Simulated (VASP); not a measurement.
# Find the fault: BaZrO₃, band structure

BaZrO₃, Pm-3m (no. 221), 5 atoms in the cell. AM05; PAW potentials Ba_sv, Zr_sv, O (PBE set).

The run ends normally, but its results are wrong: smallest gap over path and mesh 0.000 in place of 3.118 eV; band energies at the path's corners off by up to 3.413 eV.

The input:

INCAR:
```
SYSTEM = BaZrO3
ALGO = Normal ; EDIFF = 1E-6
EFERMI = MIDGAP ; ENCUT = 460
GGA = AM ; GGA_COMPAT = .FALSE.
ISMEAR = 0 ; LASPH = .TRUE.
LCHARG = .FALSE. ; LMAXMIX = 4
LREAL = .FALSE. ; LWAVE = .FALSE.
NBANDS = 35 ; NELM = 57
PREC = Accurate ; SIGMA = 0.03
```

KPOINTS:
```
Automatic mesh
0
Gamma
  1 1 1
  0 0 0
```

KPOINTS_OPT:
```
path GXMGRX,MR
12
line-mode
reciprocal
 0.0000000000  0.0000000000  0.0000000000  G
 0.0000000000  0.5000000000  0.0000000000  X

 0.0000000000  0.5000000000  0.0000000000  X
 0.5000000000  0.5000000000  0.0000000000  M

 0.5000000000  0.5000000000  0.0000000000  M
 0.0000000000  0.0000000000  0.0000000000  G

 0.0000000000  0.0000000000  0.0000000000  G
 0.5000000000  0.5000000000  0.5000000000  R

 0.5000000000  0.5000000000  0.5000000000  R
 0.0000000000  0.5000000000  0.0000000000  X

 0.5000000000  0.5000000000  0.0000000000  M
 0.5000000000  0.5000000000  0.5000000000  R
```

POSCAR:
```
BaZrO3
1.0
    4.1913400000      0.0000000000      0.0000000000
    0.0000000000      4.1913400000      0.0000000000
    0.0000000000      0.0000000000      4.1913400000
Ba Zr O
1 1 3
Direct
    0.0000000000      0.0000000000      0.0000000000
    0.5000000000      0.5000000000      0.5000000000
    0.5000000000      0.5000000000      0.0000000000
    0.5000000000      0.0000000000      0.5000000000
    0.0000000000      0.5000000000      0.5000000000
```

Commands:
```
cat potpaw_PBE.64/Ba_sv/POTCAR potpaw_PBE.64/Zr_sv/POTCAR potpaw_PBE.64/O/POTCAR > POTCAR
mpirun -np 1 vasp_std > vasp.out
```

## Answer

Cause: one k point for a small cell. A small cell has a large Brillouin zone, which one k point can't stand for.

What mends it: k mesh: 1 × 1 × 1 becomes 4 × 4 × 4.

The faulty run was also given a lower NELM, to keep it short.

The working inputs serve as the yardstick here. Their own meshes and cutoffs needn't be converged.

Wall times with 5 atoms in the input: AM05 band structure (2 runs), 34 to 43 s each; AM05 relaxation, 17 min. They ran on one MPI rank of Intel Xeon 6975P-C (Granite Rapids). The times give a sense of scale, and aren't a controlled comparison. The hosts were shared, so the times are rough.
